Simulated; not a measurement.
**EuSe (Pm-3m): U = 2 eV on Eu f**

Theory: DFT, PBEsol+U, all-electron LAPW, scalar-relativistic.

Command: `dft run input.yaml --threads 1 --pin off --max-ram 3072MiB --backend cpu --events-out ev --progress --plain --runs-dir out`

```yaml
crystal:
  lattice:
    - [3.776022, 0.0, 0.0]
    - [0.0, 3.776022, 0.0]
    - [0.0, 0.0, 3.776022]
  atoms:
    - { symbol: Eu, position: [0.0, 0.0, 0.0], spin: 7.0 }
    - { symbol: Se, position: [0.5, 0.5, 0.5] }
magnetization:
  spin_polarized: true
kpoints:
  mp_grid: { grid: [9, 9, 9] }
scf:
  occupations: { method: fermi_dirac, width: 0.08 }
hamiltonian:
  xc: pbesol
  pseudopotentials: { kind: all_electron, lapw: { basis_error: 0.0005 } }
  hubbard: { sites: [{ species: Eu, l: f, u_eff: 2 }] }
output:
  forces: true
  stress: true
  eigenvalues: true
  hubbard: { sites: [{ species: Eu, l: f }] }
  populations: true
```

Output:

```
Eu: projections on atomic orbitals take those of the free atom 1s2 2s2 2p6 3s2 3p6 3d10 4s2 4p6 4d10 4f7 5s2 5p6 5d0 6s2, of charge +0.00 (hamiltonian.pseudopotentials.projection_atoms)
Se: projections on atomic orbitals take those of the free atom 1s2 2s2 2p6 3s2 3p6 3d10 4s2 4p4, of charge +0.00 (hamiltonian.pseudopotentials.projection_atoms)
LAPW: plane waves up to 7.387 Å⁻¹, error target 5.0e-4 eV per atom; small_component_spin mean_spin; Se in spheres of 1.435 Å, 24 of its electrons in bands, Dirac shells []; Eu in spheres of 1.835 Å, 27 of its electrons in bands, Dirac shells [] (how accurate: hamiltonian.pseudopotentials.lapw.basis_error, Limitations)
Engine: dft
Pseudopotentials: kind: all_electron
Pseudopotential: Eu, LAPW, valence charge 27, lapw/all_electron/scalar/gaussian/Eu, Koelling and Harmon's equation, gaussian nucleus
Pseudopotential: Se, LAPW, valence charge 24, lapw/all_electron/scalar/gaussian/Se, Koelling and Harmon's equation, gaussian nucleus
Functional definition: PBEsol
  exchange = pbesol_x
  correlation = pbesol_c
Crystal: 2 atoms, lattice volume = 53.840 Å³
Basis set: ecut = 207.8980225571287 eV, 365 PW (Γ), exchange–correlation at level 2
Bands: 35, of which v1, the nominal top of the filled ones, is band 26 counted from 1 (25 counted from 0)
Symmetry: 48 space group operations
Space group: Pm-3m (ITA 221), of the structure as read, at distance tolerance 3.8e-5 Å
Magnetic group: BNS 221.92 (UNI 1594), of the structure as read, at distance tolerance 3.8e-5 Å
k-points: 35 of 729
Non-local potential: Eu, projectors of the file, none
Non-local potential: Se, projectors of the file, none
Initial density: superposition of atomic densities (chi_scale 0.1, normalization cell)
Starting moments: Σ|m| = 7 μB on 1 of 2 sites
Initial wavefunctions: plane waves of lowest kinetic energy (no species holds an atomic orbital)
Functional: x = pbesol(κ = 0.804, μ = 0.12345679012345678), c = pbesol(β = 0.046)
[...]
  max |Σ_I F_I| component: 4.72e-30 eV/Å
--- Stress (GPa, compression-positive) ---
       -3.363350       0.000000       0.000000
        0.000000      -3.363350       0.000000
        0.000000       0.000000      -3.363350
  P = ⅓ Tr σ = -3.3634 GPa (-33.634 kbar)
--- Band table (eV; the first three rows and the last of 70) ---
  k-point 0 ↑: bands = ["-194.1274", "-133.7908", "-133.7908", "-133.7908", "-118.5803", "-118.5803", "-118.5688", "-118.5688", "-118.5688", "-34.2237", "-34.2237", "-34.2237", "-34.2215", "-34.2215", "-27.9093", "-6.6715", "-6.6715", "-6.6715", "-0.1347", "11.3960", "11.3960", "11.3960", "12.3439", "12.3439", "12.3439", "12.4593", "12.8582", "12.8582", "12.8582", "12.8943", "12.8943", "14.0323",  …
  k-point 1 ↑: bands = ["-194.1274", "-133.7908", "-133.7908", "-133.7908", "-118.5803", "-118.5803", "-118.5688", "-118.5688", "-118.5688", "-34.2238", "-34.2238", "-34.2237", "-34.2215", "-34.2214", "-27.9072", "-6.7228", "-6.6670", "-6.6670", "-0.0521", "10.6927", "11.3833", "11.3833", "12.3159", "12.3487", "12.3487", "12.4546", "12.4647", "12.8018", "12.8018", "12.9982", "13.5478", "14.8215",  …
  k-point 2 ↑: bands = ["-194.1274", "-133.7908", "-133.7908", "-133.7908", "-118.5803", "-118.5803", "-118.5688", "-118.5688", "-118.5688", "-34.2238", "-34.2238", "-34.2237", "-34.2215", "-34.2212", "-27.9018", "-6.8491", "-6.6555", "-6.6555", "0.1630", "9.5056", "11.3450", "11.3450", "12.2682", "12.3594", "12.3594", "12.3678", "12.4428", "12.6706", "12.6706", "13.2557", "14.4626", "16.1507", "1 …
  k-point 34 ↓: bands = ["-194.1348", "-133.7997", "-133.7997", "-133.7997", "-113.1456", "-113.1456", "-113.1252", "-113.1252", "-113.1252", "-34.2368", "-34.2368", "-34.2368", "-34.2335", "-34.2335", "-24.7597", "-4.6613", "-4.6567", "-4.6567", "0.9997", "8.9737", "8.9737", "9.0852", "17.2826", "17.6238", "17.6238", "19.0383", "19.1250", "19.1378", "19.1378", "19.1643", "19.1706", "19.1706", "20 …
Occupation matrices written to <dir>
--- Löwdin populations: 2 sites ---
  site symbol       q [e]    m [muB]
     0     Eu     62.7116     7.0918
     1     Se     34.2485    -0.0984
  spilling = 0.000410 (of n_electrons = 97.000000)
--- Occupation matrices: 1 shell (run DFT+U table (ortho-atomic); ε = 1.21e-3) ---
  Eu0 f_4F: site group Oh (m-3m)
  Eu0 f_4F up     Tr n = 6.9406  λ = 0.987 0.987 0.987 0.988 0.997 0.997 0.997  [4× z3 0.25 (T1u 0.75) T1u(0.75) | 3× z(x2-y2) 0.33 (T2u 1.00) T2u(1.00)]
  Eu0 f_4F dn     Tr n = 0.0195  λ = 0.002 0.002 0.002 0.002 0.002 0.002 0.007  [6× z3 0.17 (T1u 0.50) T1u(0.50) | xyz 1.00 (A2u 1.00) A2u(1.00)]
  Tr n, λ and their labels are of the run-group-symmetrised matrices; stabiliser: 48 of 96 elements of G0×{1,Θ} (closed), max defect 3.8e-15 at τ = 2.6e-4
```

populations.tsv:

```
# site	symbol	l	j	q_up	q_dn
# orbitals = lowdin
# n_electrons = 97.000000
# spilling = 0.000410
# projection_atom_Eu: 1s2 2s2 2p6 3s2 3p6 3d10 4s2 4p6 4d10 4f7 5s2 5p6 5d0 6s2
# projection_atom_Se: 1s2 2s2 2p6 3s2 3p6 3d10 4s2 4p4
0	Eu	0_1S	-	1.000000	1.000000
0	Eu	0_2S	-	0.999988	0.999988
0	Eu	0_3S	-	0.999848	0.999844
0	Eu	0_4S	-	0.998387	0.998354
0	Eu	0_5S	-	0.973752	0.975503
0	Eu	0_6S	-	0.220644	0.191402
0	Eu	1_2P	-	3.000000	3.000000
0	Eu	1_3P	-	2.999996	2.999998
0	Eu	1_4P	-	2.999885	2.999881
0	Eu	1_5P	-	2.984685	2.976923
0	Eu	2_3D	-	4.999997	4.999999
0	Eu	2_4D	-	4.999962	4.999961
0	Eu	2_5D	-	0.783973	0.648583
0	Eu	3_4F	-	6.940584	0.019502
1	Se	0_1S	-	0.999995	0.999995
1	Se	0_2S	-	0.999765	0.999758
1	Se	0_3S	-	0.995242	0.995085
1	Se	0_4S	-	0.838207	0.838432
1	Se	1_2P	-	2.999997	2.999997
1	Se	1_3P	-	2.999272	2.999239
1	Se	1_4P	-	2.242962	2.341388
1	Se	2_3D	-	4.999629	4.999584
```

Site moments (μB): Eu1 7.02, Se2 -0.08. Cell moment 7.00 μB.

The magnetic group in the log treats spin as a scalar label, without spin–orbit coupling.

Spin–orbit coupling is left out although heavy atoms are present. With open f shells a run can end in a state that isn't the lowest. The magnetic state is the one that this cell and start allow. It needn't be the compound's measured order, which may need a larger cell or be absent.

It took 46 s on 1 thread of Arm Neoverse V1 (shared host), peak memory 0.52 GiB.
